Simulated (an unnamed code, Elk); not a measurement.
# Code against code: ScAl (Pm-3m)

```
CELL_PARAMETERS angstrom
3.37035 0.00000 0.00000
0.00000 3.37035 0.00000
0.00000 0.00000 3.37035
ATOMIC_POSITIONS crystal
Sc 0.50000 0.50000 0.50000
Al 0.00000 0.00000 0.00000
```

Cell and positions are as listed in the database, not relaxed. Both programs use LDA, scalar-relativistic bands, a 8×8×8 mesh for the density and a 16×16×16 mesh for the levels. Elk 11.2.3 with local patches: APW+lo, RKmax 7.5, extra and conduction local orbitals on the fine mesh. The unnamed code: LAPW with a basis error target of 1 meV/atom.

**Question.** How do the interband spectra along x compare, as means of ε₂ over windows of 3 eV (independent particles; Gaussian lines of σ = 0.15 eV in the unnamed code, Lorentzian lines of half width 0.14 eV in Elk)?

**Answer.** 

```csv
window (eV),Elk,unnamed code,unnamed code/Elk
3 to 6,9.08,9.27,1.02
6 to 9,3.09,2.92,0.95
9 to 12,0.49,0.42,0.86
12 to 15,0.17,0.13,0.81
15 to 18,0.11,0.09,–
18 to 21,0.07,0.06,–
21 to 24,0.06,0.05,–
24 to 27,0.08,0.05,–
```

Lorentzian tails move some weight between windows, most of all next to a gap or a strong peak.

**Question.** And the Drude plasma energy along x?

**Answer.** Elk's sum at the mesh points (smearing 0.14 eV) gives 3.67 eV, the unnamed code's at the mesh points (smearing 0.054 eV) 3.62 eV, and a sum over the unnamed code's slopes with each state quadratic over its cell 3.59 eV. Sums at mesh points hang on mesh and smearing, so their spread is mostly sampling and not basis.

Known limits: these sums move with the mesh, by several per cent and more for small sheets.

Wall time with 2 atoms in the input: LDA band structure in the unnamed code, 85 s, on one thread of Arm Neoverse V1. Time covers all that its run computed. The hosts were shared, and the unnamed code was a development build.
